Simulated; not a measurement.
# ZnNi3C: one candidate structure

Aim: relax ZnNi3C from this start, structure listed in a database for this formula (Pm-3m, No. 221), and see where it ends.

Computed with an electronic-structure code (DFT PBE, scalar-relativistic, plane waves, PAW, unless a step's input says otherwise).

### Step 1. Starting point

The structure is cubic, space group Pm-3m (No. 221). The conventional cell has a = 3.766 Å, b = 3.766 Å, c = 3.766 Å, α = 90.00°, β = 90.00°, γ = 90.00°. Zn (site symmetry m-3m) has 12 Ni at 2.66 Å in its first shell of neighbours. Ni (site symmetry 4/mmm) is surrounded by 2 C at 1.88 Å. C (site symmetry m-3m) is surrounded by 6 Ni at 1.88 Å.

Coordinates:

```
CELL_PARAMETERS angstrom
3.76625 0.00000 0.00000
0.00000 3.76625 0.00000
0.00000 0.00000 3.76625
ATOMIC_POSITIONS crystal
Zn 0.00000 0.00000 0.00000
Ni 0.00000 0.50000 0.50000
Ni 0.50000 0.50000 0.00000
Ni 0.50000 0.00000 0.50000
C 0.50000 0.50000 0.50000
```

### Step 2. Quick check of gap, pressure and forces

Contents of input.yaml:

```yaml
crystal:
  lattice:
    - [3.766253, 0.0, 0.0]
    - [0.0, 3.766253, 0.0]
    - [0.0, 0.0, 3.766253]
  atoms:
    - { symbol: Zn, position: [0.0, 0.0, 0.0] }
    - { symbol: Ni, position: [0.0, 0.5, 0.5], spin: 2.0 }
    - { symbol: Ni, position: [0.5, 0.5, 0.0], spin: 2.0 }
    - { symbol: Ni, position: [0.5, 0.0, 0.5], spin: 2.0 }
    - { symbol: C, position: [0.5, 0.5, 0.5] }
basis:
  ecutwfc: 420
kpoints:
  mp_grid: { grid: [6, 6, 6] }
hamiltonian:
  xc: pbe
scf:
  occupations: { method: gaussian, width: 0.1 }
  lower_state_search: "off"
output:
  forces: true
  stress: true
  eigenvalues: true
  populations: true
magnetization:
  spin_polarized: true
```

Run with:

```sh
> dft run input.yaml --threads 1 --pin off --max-ram 2560MiB --backend cpu --events-out ev --progress --plain --runs-dir out
```

The program printed (excerpt; [...] marks lines left out):

```text
Warning: RAYON_NUM_THREADS=1 ignored (pool sized by the plan → 1); use --threads N
[...]
Pseudopotentials: kind: paw
Pseudopotential: Zn, paw, valence charge 12, recommended cutoff 420 eV (normal), Zn.paw
Pseudopotential: Ni, paw, valence charge 18, recommended cutoff 420 eV (normal), Ni.paw
Pseudopotential: C, paw, valence charge 4, recommended cutoff 420 eV (normal), C.paw
Functional definition: PBE
[...]
Crystal: 5 atoms, lattice volume = 53.423 Å³
Basis set: ecut = 420 eV, 1021 PW (Γ), exchange–correlation on 54×54×54 points (8 copies of the dense FFT grid, shifted against one another)
Bands: 46, of which v1, the nominal top of the filled ones, is band 35 counted from 1 (34 counted from 0)
Symmetry: 48 space group operations
Space group: Pm-3m (ITA 221), of the structure as read, at distance tolerance 3.8e-5 Å
Magnetic group: BNS 221.92 (UNI 1594), of the structure as read, at distance tolerance 3.8e-5 Å
k-points: 20 of 216
[...]
Starting moments: Σ|m| = 6 μB on 3 of 5 sites
[...]
SCF iter   1: F=—  HF=-21090.304146 eV  |F-HF|=—  |Δ(HF+E_count)|=         —  Δρ=2.08e-1 (↑9.54e-2 ↓2.08e-1)  dr2=1.16e1  dr2_m=1.00e1  M=1.778 μB ∫|m|=2.130 μB  β_m=0.30  ethr=3.10e-3  ⟨swp⟩=6.5  Hψ=6454  notcnv=0  defer=2
[...]
spin=Collinear: Kerker preconditioning applied to the charge; magnetization (m = ρ↑ − ρ↓) channel mixes plain (no charge-response kernel on spin).
[...]
WARN: the starting moments were not kept: the SCF closed with an absolute magnetisation of 8.1e-5 μB, where they sum to 6 μB in size (3 sites). That is at most 0.1 of that sum. Measured as dr2_m measures the in/out step, that magnetisation stands 5.0e-9 eV from none, at or under the [...]
SCF converged after 17 iterations
Magnetization: -0.0001 μB (35.0000 up, 35.0000 down)
Absolute magnetization: 0.0001 μB (∫|ρ↑−ρ↓|, with the PAW one-centre terms)
Spin contamination: 0.0000 ħ² per cell (⟨S²⟩ above its minimum at these occupations)
Per-site moments (μB) at R_I (Å): [(2.3327917878678637e-7, 1.0985465023352234), (-2.3214614409315368e-5, 0.77678968125), (-2.321461440920454e-5, 0.77678968125), (-2.3214614408916893e-5, 0.77678968125), (-4.864957939840525e-6, 0.77678968125)]
Free energy (F): -21089.446168 eV
[...]
E sigma→0 (E₀):  -21089.433177 eV
Entropy (-TS):   -0.025981 eV (-5.196 meV/atom)
Fermi energy:    15.557650 eV
[...]
--- Forces (eV/Å), atoms counted from 1 ---
  atom   1  Zn    -0.00000000    -0.00000000    -0.00000000
  atom   2  Ni     0.00000000    -0.00000000     0.00000000
  atom   3  Ni     0.00000000    -0.00000000     0.00000000
  atom   4  Ni    -0.00000000    -0.00000000     0.00000000
  atom   5  C      0.00000000     0.00000000     0.00000000
[...]
--- Stress (GPa, compression-positive) ---
        0.827595      -0.000000       0.000000
        0.000000       0.827595       0.000000
        0.000000       0.000000       0.827595
  P = ⅓ Tr σ = 0.8276 GPa (8.276 kbar)
--- Band table (eV; the first three rows and the last of 40) ---
[...]
--- Löwdin populations: 5 sites ---
  site symbol       q [e]    m [muB]
     0     Zn     11.0708     0.0000
     1     Ni     17.6536    -0.0000
     2     Ni     17.6536    -0.0000
     3     Ni     17.6536    -0.0000
     4      C      4.9995    -0.0000
  spilling = 0.013842 (of n_electrons = 70.000000)
```

Wall time 7.4 s (1 thread of Intel Xeon Platinum 8488C (Sapphire Rapids), shared host); peak memory 0.46 GiB.

By site:

```tsv
atom	Löwdin electrons
Zn1	11.07
Ni2	17.65
Ni3	17.65
Ni4	17.65
C5	5.00
```

The Löwdin counts miss 0.97 of the 70 electrons, which the atomic orbitals do not span, so they are no charges.

The probe gives pressure 0.8 GPa, largest force 0.00 eV/Å, gap on this mesh none (metal). The gap decides the next run's mesh: 10×10×10 points.

### Step 3. Relaxing cell and atoms

Contents of input.yaml:

```yaml
crystal:
  lattice:
    - [3.766253, 0.0, 0.0]
    - [0.0, 3.766253, 0.0]
    - [0.0, 0.0, 3.766253]
  atoms:
    - { symbol: Zn, position: [0.0, 0.0, 0.0] }
    - { symbol: Ni, position: [0.0, 0.5, 0.5] }
    - { symbol: Ni, position: [0.5, 0.5, 0.0] }
    - { symbol: Ni, position: [0.5, 0.0, 0.5] }
    - { symbol: C, position: [0.5, 0.5, 0.5] }
basis:
  ecutwfc: 420
kpoints:
  mp_grid: { grid: [10, 10, 10] }
hamiltonian:
  xc: pbe
scf:
  occupations: { method: gaussian, width: 0.1 }
output:
  forces: true
  stress: true
  eigenvalues: true
relax:
  adjacent_minimum: "off"
  f_tol: 0.01
  max_steps: 80
  cell: { stress_tol: 0.05 }
```

Run with:

```sh
> dft run input.yaml --threads 1 --pin off --max-ram 2560MiB --backend cpu --events-out ev --progress --plain --runs-dir out
```

The program printed (excerpt; [...] marks lines left out):

```text
Warning: RAYON_NUM_THREADS=1 ignored (pool sized by the plan → 1); use --threads N
[...]
[... 5 set-up lines as earlier in the session ...]
[...]
Crystal: 5 atoms, lattice volume = 53.423 Å³
Basis set: ecut = 420 eV, 1021 PW (Γ), exchange–correlation on 54×54×54 points (8 copies of the dense FFT grid, shifted against one another)
Bands: 42, of which v1, the nominal top of the filled ones, is band 35 counted from 1 (34 counted from 0)
[... 2 set-up lines as earlier in the session ...]
k-points: 56 of 1000
[...]
       -0.000000       0.000000       0.003827
  P = ⅓ Tr σ = 0.0038 GPa (0.038 kbar)
--- Band table (eV; the first three rows and the last of 56) ---
[...]
--- Relaxed structure (3 steps of the walk, 3 accepted, 1 SCFs on fresh bases) ---
  F+E_penalty+E_count = -21089.43493141 eV   max|allowed force component| = 1.649e-28 eV/Å   (the final SCF, on the basis selected at the relaxed cell)
  cell:  # Å, volume = 53.6387 Å³
    - [3.7713147725273317, -1.364200377274292e-34, 8.024708101613482e-36]
    - [-1.364200377274292e-34, 3.7713147725273317, 0.0]
    - [8.024708101613482e-36, 0.0, 3.7713147725273317]
  atoms:
    - { symbol: Zn, position: [8.655917883732939e-38, 8.572687893953793e-38, -3.6621191011230233e-38] }
    - { symbol: Ni, position: [-3.4623671497386307e-37, 0.49999999999999994, 0.49999999999999994] }
    - { symbol: Ni, position: [0.49999999999999994, 0.49999999999999994, -1.165219714812877e-38] }
    - { symbol: Ni, position: [0.49999999999999994, -1.4149096524012774e-38, 0.49999999999999994] }
    - { symbol: C, position: [0.49999999999999994, 0.49999999999999994, 0.49999999999999994] }
```

It took 21 s on 1 thread of Intel Xeon Platinum 8488C (Sapphire Rapids), shared host; peak memory 0.48 GiB.

Step by step:

| step | energy from step 1 (eV/cell) | largest force component (eV/Å) | pressure (GPa) | volume (Å³) |
| --- | --- | --- | --- | --- |
| 1 | 0.0000 | 0.0000 | 0.80 | 53.42 |
| 2 | -0.0003 | 0.0000 | 0.40 | 53.53 |
| 3 | -0.0003 | 0.0000 | 0.00 | 53.64 |
| 4 | -0.0006 | 0.0000 | 0.00 | 53.64 |

Step 1 is the start. Step 4 repeats the geometry before it on a plane-wave basis chosen anew for that cell, so its energy need not be comparable with the rows above.

|  | before | after | change |
| --- | --- | --- | --- |
| a (Å) | 3.766 | 3.771 | +0.1 % |
| b (Å) | 3.766 | 3.771 | +0.1 % |
| c (Å) | 3.766 | 3.771 | +0.1 % |
| volume (Å³/atom) | 10.68 | 10.73 | +0.4 % |
| shortest distance (Å) | 1.883 | 1.886 | +0.1 % |
| space group (0.01 Å) | Pm-3m | Pm-3m | same |

The run keeps the 48 symmetry operations of the start, so it could not have lowered the symmetry.

### Step 4. Results

Formation energies count from the elements, computed with the same settings in runs not shown here.

| quantity | value |
| --- | --- |
| cell | a = 3.771 Å, b = 3.771 Å, c = 3.771 Å, α = 90.00°, β = 90.00°, γ = 90.00° |
| space group | Pm-3m (No. 221) |
| volume | 10.73 Å³/atom |
| gap on the mesh | none (metal) |
| formation energy from the elements | -0.057 eV/atom |

In words: The space group stayed Pm-3m, and from the first guess the volume went from 10.68 to 10.73 Å³/atom. With -0.06 eV/atom it lies under the elements, which doesn't yet make it stable against other compounds of them. A spin-polarised run here lost its starting moments, which speaks against magnetism, though one start doesn't rule it out.
